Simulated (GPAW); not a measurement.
# Moving the functional in MoSeS

```cif
data_structure
_symmetry_space_group_name_H-M 'P 1'
_symmetry_Int_Tables_number 1
_cell_length_a 3.2525
_cell_length_b 3.2525
_cell_length_c 13.6173
_cell_angle_alpha 90.000
_cell_angle_beta 90.000
_cell_angle_gamma 120.000
_cell_volume 124.76
loop_
_atom_site_label
_atom_site_type_symbol
_atom_site_fract_x
_atom_site_fract_y
_atom_site_fract_z
_atom_site_occupancy
Mo1 Mo 0.00000 0.00000 0.74085 1
Mo2 Mo 0.00000 0.00000 0.25915 1
Se1 Se 0.33333 0.66667 0.13511 1
Se2 Se 0.66667 0.33333 0.86489 1
S1 S 0.66667 0.33333 0.62941 1
S2 S 0.33333 0.66667 0.37059 1
```

The cell comes from a database or a generator and needn't be the stable form of this composition.

Kept alike: task band structure; k mesh 6 × 6 × 2; occupations fermi-dirac, width 0.05 eV; no spin polarisation. Program: GPAW, potentials by row: the program's PAW data sets (release 1.2.1) made for this functional (LDA); PAW data sets generated for this functional (PBEsol); GPAW PAW data sets (gpaw-data 1.2.1) (r2SCAN on files made for PBE), cutoff 600 eV. The mesh is that of the run's cell of 6 atoms. No spin-orbit coupling.

| run | band gap (eV) | pressure (GPa) |
| --- | --- | --- |
| A | 1.092 | -0.01 |
| B | 0.998 | -3.04 |
| C | 0.961 | -5.67 |

Pressure is positive in compression; the values hold the error of the finite cutoff, so their zero can differ a little from the energy's minimum. Spin-orbit coupling, left out here, moves the band edges of heavy atoms and can close or invert small gaps. Gaps are the smaller of the mesh's and the band path's.

Question: The runs differ in the functional (and the potentials named above) alone: LDA; PBEsol; r2SCAN. Which run is which?

Answer: Run A is r2SCAN; run B is PBEsol; run C is LDA. The band gap runs from 0.961 (LDA) to 1.092 eV (r2SCAN). The pressure runs from -5.67 (LDA) to -0.01 GPa (r2SCAN).

Wall-clock times with 6 atoms in the input: PBEsol band structure, 3.8 min; LDA band structure, 3.9 min; r2SCAN band structure, 7.7 min. They ran on one thread of Arm Neoverse V2. Each time covers all that its run computed. The hosts were shared, so the times are rough.
